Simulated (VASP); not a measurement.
Crystal: CaCl2.

```xyz
6
Lattice="6.4052 0.0000 0.0000 0.0000 6.4052 0.0000 0.0000 0.0000 4.1843" Properties=species:S:1:pos:R:3 pbc="T T T"
Ca    0.0000    0.0000    0.0000
Ca    3.2026    3.2026    2.0922
Cl    1.2605    5.1447    2.0922
Cl    1.9421    1.9421    0.0000
Cl    5.1447    1.2605    2.0922
Cl    4.4631    4.4631    0.0000
```

The cell comes from a database or a generator and needn't be the stable form of this composition.

Base run:

| Item | Value |
| --- | --- |
| Program | VASP 6.6.1 |
| Functional | MS2 |
| Potentials or basis | VASP PAW PBE potentials, release 64 (Ca_sv, Cl) |
| Cutoff | 520 eV |
| k mesh | 4 × 4 × 7 |
| Occupations | fermi-dirac, width 0.05 eV |
| Spin | no spin polarisation |

Its results: band gap on the k mesh 6.03 eV, direct; pressure 0.2 GPa; largest force 0.008 eV/Å.

Question: The run is repeated on the same cell with these changes: functional from MS2 to revTPSS. What comes out?

Answer: Band gap on the k mesh 5.68 eV, direct; pressure 0.5 GPa; largest force 0.017 eV/Å.

Caveats: the PAW data sets were made with another functional, which shifts forces and pressure a little.

Wall time of the runs with 6 atoms in the input: MS2 band structure, 11 min; revTPSS band structure, 11 min. They ran on one MPI rank of Intel Xeon 6975P-C (Granite Rapids). Launch command: `mpirun -np 1 vasp_std > vasp.out`. This isn't a like-for-like benchmark. The hosts were shared with other jobs.
